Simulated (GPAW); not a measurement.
SnSe2:

```
Sn Se
1.0
     3.81100    0.00000    0.00000
    -1.90550    3.30042    0.00000
     0.00000    0.00000    6.13600
Sn Se
1 2
Direct
  0.00000 0.00000 0.00000
  0.66667 0.33333 0.75100
  0.33333 0.66667 0.24900
```

```yaml
Program: GPAW 26.7.0
Task: relaxation of cell and atoms
Functional: BLYP
Dispersion: D3
Potentials_or_basis: PAW data sets generated in the run's folder for this functional
Cutoff: 600 eV
Basis: pw
k_mesh: 6 × 6 × 3
Occupations: fermi-dirac, width 0.05 eV
Spin: no spin polarisation
```

At the start: pressure 7.2 GPa; volume 25.73 Å³/atom.

**Question.** How do energy, volume and symmetry change on relaxing?

**Answer.** Over 8 steps the energy falls by 60.5 meV/atom and the volume is 28.08 Å³/atom (+9.1 %); space group P-3m1 (No. 164, to 0.05 Å).

Step by step:
```tsv
step	energy change (eV)	largest force (eV/Å)	pressure (GPa)	volume (Å³)
1	0.0000	1.0523	7.22	77.18
2	-0.0769	0.7140	5.31	78.47
3	-0.1705	0.0560	1.01	82.09
4	-0.1736	0.1309	0.49	82.71
5	-0.1763	0.1574	0.09	83.31
6	-0.1794	0.1307	-0.22	84.01
7	-0.1811	0.0588	-0.22	84.30
8	-0.1815	0.0093	-0.07	84.23
```

Final structure:
```xyz
3
Lattice="3.9455 0.0000 0.0000 -1.9728 3.4169 0.0000 0.0000 0.0000 6.2474" Properties=species:S:1:pos:R:3 pbc="T T T"
Sn    0.0000    0.0000    0.0000
Se    1.9728    1.1390    4.6529
Se    0.0000    2.2780    1.5945
```

Caveat: the real-space grid changes only in steps as the cell moves.

The BLYP+D3 cell relaxation behind this (3 atoms in its input) took 91 s of wall time on one thread of Intel Xeon at 2.8 GHz (Skylake/Cascade Lake). The host was shared with other jobs.
